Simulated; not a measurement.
## TePt under changes of volume

One of the cells (22.276 Å³/atom); the others are scaled copies at fixed shape and fractional positions:

```
Pt Te
1.0
     4.26288    0.00000    0.00000
    -2.13144    3.69176    0.00000
     0.00000    0.00000    5.66177
Pt Te
2 2
Direct
  0.00000 0.00000 0.00000
  0.00000 0.00000 0.50000
  0.33333 0.66667 0.25000
  0.66667 0.33333 0.75000
```

Measurements of this composition are mostly on another form, of space group No. 166.

| Quantity | Value |
| --- | --- |
| Program | unnamed code |
| Functional | r2SCAN |
| Potentials or basis | all-electron LAPW, scalar-relativistic |
| Cutoff | 239 eV (chosen from the basis error) |
| Basis error allowed | 0.002 eV/atom |
| k mesh | 7 × 7 × 5 |
| Occupations | fermi-dirac, width 0.05 eV |
| Spin | no spin polarisation |

| volume (Å³/atom) | energy over the lowest point (meV/atom) | pressure (GPa) |
| --- | --- | --- |
| 20.939 | 18.77 | 6.6 |
| 21.385 | 5.16 | 3.3 |
| 21.830 | 0.00 | 0.5 |
| 22.276 | 2.28 | -2.0 |
| 22.721 | ? | ? |
| 23.167 | 25.72 | -6.2 |
| 23.612 | 45.46 | -7.9 |

What does the run at 22.721 Å³/atom give?

Energy over the lowest point 11.12 meV/atom; pressure -4.3 GPa.

Worked out: A Birch-Murnaghan fit of order 3 (a polynomial in V^(-2/3)) to the other rows has its minimum at 21.91 Å³/atom with B0 = V·E''(V) = 128 GPa and B' = 5.1 at fixed shape and positions, which overstates the stiffness. It gives 11.09 meV/atom at 22.721 Å³/atom, against the run's 11.12, and -dE/dV = -4.3 GPa, against -4.3.

Energies are extrapolated to zero smearing.

Cost: 7 timed runs behind this (r2SCAN single point; inputs of 4 atoms) took 22 to 27 s of wall time each (median 23 s), on 2 threads of Intel Xeon Platinum 8259CL (Skylake/Cascade Lake). Launch command: `dft run input.yaml --threads 2 --pin off --max-ram 8192MiB --backend cpu --events-out ev --progress --plain --runs-dir out`. The hosts were shared, and the program was a development build.
